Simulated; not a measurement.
CuCl2:

```
Cu Cl
1.0
    -2.25486    2.25486    6.85990
     2.25486   -2.25486    6.85990
     2.25486    2.25486   -6.85990
Cu Cl
1 2
Cartesian
  0.0000 0.0000 0.0000
  2.2549 0.0000 0.0000
  0.0000 2.2549 0.0000
```

Measurements of this composition are mostly on another form, of space group No. 12.

A run of the program on this cell left the log below. Logs are shortened: lines on timing, memory, paths and dates and some standing lists are left out, and cuts for length are marked.

```text
Warning: RAYON_NUM_THREADS=2 ignored (pool sized by the plan → 2); use --threads N
basis.fft_grid_basis auto: the FFT boxes are laid along the combinations [[1, 0, 1], [0, 1, 1], [0, 0, 1]] of the cell's own vectors, 4.510, 4.510 and 7.565 Å long. The dense box has 36×36×60 points. Along the cell's own vectors, as sized, it would have 60×60×60, 2.78 times as many. Of the 16 symmetry operations that the crystal satisfies within crystal.symmetry.tolerance (time reversal apart; of a slab, those that keep its plane) the dense box along the cell's own vectors carries 16, and the one as laid loses 12 of those. basis.fft_grid_basis: typed keeps the cell's own vectors: state it where this run's energies or levels are differenced outside the engine with another run's, or held beside a run that keeps those vectors.
Engine: dft, aarch64-unknown-linux-gnu
Pseudopotentials: kind: paw
Pseudopotential: Cu, paw, valence charge 19, recommended cutoff 500 eV (meta_gga), Cu.paw
Pseudopotential: Cl, paw, valence charge 7, recommended cutoff 500 eV (meta_gga), Cl.paw
Functional definition: r2SCAN
  parameter k0 = 0.174
  parameter k1 = 0.065
  parameter a1 = 4.9479
  exchange = r2scan_x(k0 = k0, k1 = k1, a1 = a1)
  correlation = r2scan_c
Crystal: 3 atoms, lattice volume = 139.514 Å³
Basis set: ecut = 500 eV, 3509 PW (Γ), FFT grids on a1+a3, a2+a3, a3, exchange–correlation on 144×144×240 points (64 copies of the dense FFT grid, shifted against one another)
Bands: 21, of which v1, the nominal top of the filled ones, is band 17 counted from 1 (16 counted from 0)
Symmetry: 16 space group operations
Space group: I4/mmm (ITA 139), of the structure as read, at distance tolerance 5.2e-5 Å
k-points: 59 of 512
Non-local potential: Cu, projectors of the file, l = 0: 3, l = 1: 2, l = 2: 3, l = 3: 1
Non-local potential: Cl, projectors of the file, l = 0: 2, l = 1: 2, l = 2: 2
PAW form: soft (Blöchl's): semilocal exchange-correlation on the pseudo side does not see the compensation charge
PAW frozen core: Cu, regenerated for the run's functional (the file was generated under x = pbe(κ = 0.804, μ = 0.2195149727645171), c = pbe(β = 0.06672455060314922))
PAW frozen core: Cl, regenerated for the run's functional (the file was generated under x = pbe(κ = 0.804, μ = 0.2195149727645171), c = pbe(β = 0.06672455060314922))
PAW one-centre angular grid: Cu, 590 points (default); XC on 160 Gauss nodes
PAW one-centre angular grid: Cl, 302 points (default); XC on 160 Gauss nodes
Initial density: superposition of atomic densities (neutral atoms: chi_scale 0, normalization atom), corrected by the library's trained network
[... 266 lines left out ...]
  E_local      = -7087.957399  (includes V_loc(G=0)·N_el)
  E_nonlocal   = 458.411071
  E_hartree    = 3083.857933
  E_xc         = -288.650455
  E_vxc        = -388.772875  (∫ρ·V_xc dr)
  E_paw        = -3015.490369  (= ΣΔE_a)
  E_vpaw       = -489.491414  (= ΣTr[D̂ρ^β])
  E_aug_tail   = 0.000220  (compensation charges beyond the density's cutoff)
  E_vtau       = 22.535396  (kinetic-family band-sum trace: ∫τ·v_τ [+ j·A + Jᵃ·Aᵃ] dr)
  E_ewald      = -2567.197012
  E_core_change = -0.573922  (= ΣΔE_core)
  E_smearing   = -0.019442  (= −TS)
  E_closure    = -0.000000  (closes the sum)
  Σ components = -8799.679087   (vs F -8799.679087, Δ=0.00e0)
--- Forces (eV/Å), atoms counted from 1 ---
  atom   1  Cu     0.00000000     0.00000000     0.00000000
  atom   2  Cl     0.00000000     0.00000000     0.00000000
  atom   3  Cl     0.00000000     0.00000000    -0.00000000
  max |Σ_I F_I| component: 3.71e-29 eV/Å
--- Stress (GPa, compression-positive) ---
       -0.013690      -0.000000       0.000000
       -0.000000      -0.013690      -0.000000
        0.000000       0.000000      -0.047676
  P = ⅓ Tr σ = -0.0250 GPa (-0.250 kbar)
--- Band table (eV; the first three rows and the last of 59) ---
  k-point 0: bands = ["-113.5739", "-69.5976", "-69.5976", "-69.0395", "-13.5059", "-12.2016", "-2.0194", "-2.0194", "-0.3123", "0.1163", "0.1937", "0.1937", "0.2889", "0.3971", "0.4234", "1.1192", "1.1192", "5.5777", "9.0693", "11.4173", "11.4976"]
  k-point 1: bands = ["-113.5739", "-69.5976", "-69.5976", "-69.0395", "-13.4069", "-12.2677", "-2.3666", "-2.0949", "-0.5779", "-0.2072", "-0.1616", "0.4721", "0.4863", "0.5854", "0.7382", "0.8832", "1.4901", "6.2603", "9.3896", "9.7780", "11.8847"]
  k-point 2: bands = ["-113.5739", "-69.5977", "-69.5977", "-69.0395", "-13.1504", "-12.4205", "-3.1536", "-2.2885", "-1.3416", "-0.6533", "-0.3617", "0.6119", "0.7792", "1.0448", "1.0834", "1.0855", "2.3492", "7.6853", "8.4693", "10.2953", "12.9315"]
  k-point 58: bands = ["-113.5739", "-69.5976", "-69.5976", "-69.0395", "-13.3758", "-12.2939", "-2.1608", "-2.1608", "-1.2544", "-0.3042", "0.2267", "0.2267", "0.2804", "0.5155", "1.1757", "1.1757", "1.2214", "5.7331", "10.1995", "11.2710", "13.1384"]
--- Relaxed structure (17 steps of the walk, 16 accepted, 1 SCFs on fresh bases) ---
  F+E_penalty+E_count = -8799.67908748 eV   max|allowed force component| = 2.235e-29 eV/Å   (the final SCF, on the basis selected at the relaxed cell)
  cell:  # Å, volume = 77.0356 Å³
    - [-2.2475002501871724, 2.2475002501871724, 3.8126943089355585]
    - [2.2475002501871724, -2.2475002501871724, 3.8126943089355585]
    - [2.2475002501871724, 2.2475002501871724, -3.8126943089355585]
  atoms:
    - { symbol: Cu, position: [7.708419117957131e-38, 1.80451403670208e-36, 1.8815982280200616e-36] }
    - { symbol: Cl, position: [6.85587961575318e-36, 0.5, 0.5] }
    - { symbol: Cl, position: [0.5, -6.471135937938639e-37, 0.5] }
```

Task: What input gives this log?

Result: Relaxation of cell and atoms with r2SCAN, no spin polarisation. The files as run (others can give the same):

input.yaml
```yaml
crystal:
  lattice:
    - [-2.254859, 2.254859, 6.859903]
    - [2.254859, -2.254859, 6.859903]
    - [2.254859, 2.254859, -6.859903]
  atoms:
    - { symbol: Cu, position: [0.0, 0.0, 0.0] }
    - { symbol: Cl, position: [0.0, 0.5, 0.5] }
    - { symbol: Cl, position: [0.5, 0.0, 0.5] }
hamiltonian:
  xc: r2scan
  pseudopotentials: { kind: paw }
kpoints:
  mp_grid: { grid: [8, 8, 8] }
scf:
  occupations: { method: fermi_dirac, width: 0.05 }
output:
  forces: true
  stress: true
  eigenvalues: true
relax:
  f_tol: 0.01
  max_steps: 40
  cell: { stress_tol: 0.05 }
```

Potentials or basis: built-in PAW.
The run is started by
```bash
$ dft run input.yaml --threads 2 --pin off --max-ram 5632MiB --backend cpu --events-out ev --progress --plain --runs-dir out
```

Caveat: the volume moved by over 15 %; the plane-wave basis is chosen anew once the cell has moved, so the energies of steps on either side of that aren't comparable; an odd number of electrons without spin polarisation forces a metal; a magnetic or distorted state may lie lower; the run has no spin polarisation; semilocal functionals often make such compounds metallic where correlation or magnetic order opens a gap, which also shifts bond lengths; the PAW data sets come from PBE, with cores solved anew for the run's functional, which leaves a small shift of forces and pressure.

Timing: a run of the r2SCAN cell relaxation behind this (3 atoms in its input) needed 1.8 min of wall time on 2 threads of AMD EPYC 7R43 (Zen 3), with a peak memory of 0.87 GiB. The host was shared, and the program was a development build.
